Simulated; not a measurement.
## LaH₃

Level of theory: DFT, r²SCAN, scalar-relativistic, no spin polarisation; plane waves to 500 eV with PAW datasets, Γ-centred 12×12×12 mesh, 0.05 eV Gaussian smearing; PAW files: the program's generated set soft_2.

```
CELL_PARAMETERS angstrom
-1.96362 1.96362 2.80153
1.96362 -1.96362 2.80153
1.96362 1.96362 -2.80153
ATOMIC_POSITIONS crystal
H 0.75000 0.25000 0.50000
H 0.25000 0.75000 0.50000
H 0.50000 0.50000 0.00000
La 0.00000 0.00000 0.00000
```

The chain of runs began from a structure of the Materials Project database, expanded in volume; all values here are this work's own. Such entries can be computed or ordered models and not known phases.

The run above is the reference. The same cell was run again with other input settings; several of them aren't fit for production, so the rows show the settings' effect and aren't properties of the material.

```tsv
keys changed	outcome	ΔE (meV/atom)	P (GPa)	gap on the mesh (eV)	cell moment (μB)	largest force component (eV/Å)	SCF iterations	rough core-seconds	new warnings
none (reference)	converged	0.0	0.1	0.12	–	0.000	–	–	–
hamiltonian.dispersion: "d3bjatm"	converged	–	-0.8	0.12	–	0.000	6	10	–
basis.ecutwfc: 500 → "51.4 Ry"	converged	-0.8	0.1	0.12	–	0.000	6	17	–
hamiltonian.hubbard: {"sites": [{"species": "La", "l": "f", "u_eff": 3.0}], "double_counting": "fll"}	converged	–	1.1	0.03	–	0.000	7	14	filled band counts differ across k points
kpoints.mp_grid.grid: [12, 12, 12] → [18, 18, 18]; scf.n_extra_bands: 2	converged	0.0	0.1	0.12	–	0.000	6	30	–
basis.ecutrho_ratio: 4 → 6	converged	0.0	0.1	0.12	–	0.000	6	10	–
```

These changes also left energy (to 0.1 meV/atom), pressure, gap, moment and forces as in the reference: scf.n_extra_bands: 16.

ΔE is the energy with the smearing extrapolated to zero. It is left out where the change alters the Hamiltonian or the spin treatment. The varied runs start from atomic densities (corrected by the program's trained start where that serves), with the default search for lower states unless a row changes it.

Q: What happens with these changes: hamiltonian.dispersion: "d4"; basis.ecutwfc: 500 → "500 eV"?

A: outcome converged, P (GPa) -1.3, gap on the mesh (eV) 0.12, largest force component (eV/Å) 0.000, SCF iterations 6, rough core-seconds 10.

The pair part of a dispersion correction pulls inward (a three-body part mostly pushes out), and in metals and ionic crystals with large ions it often overbinds.

2 further runs (cut off, refused for memory, with changed atoms or starts, or in doubt) are left out.

Of the reference: No spin–orbit coupling, a notable omission for heavy elements.

Hardware for the timed runs behind this: 4 threads of Arm Neoverse V2. The hosts were shared with other jobs. The program was a development build.
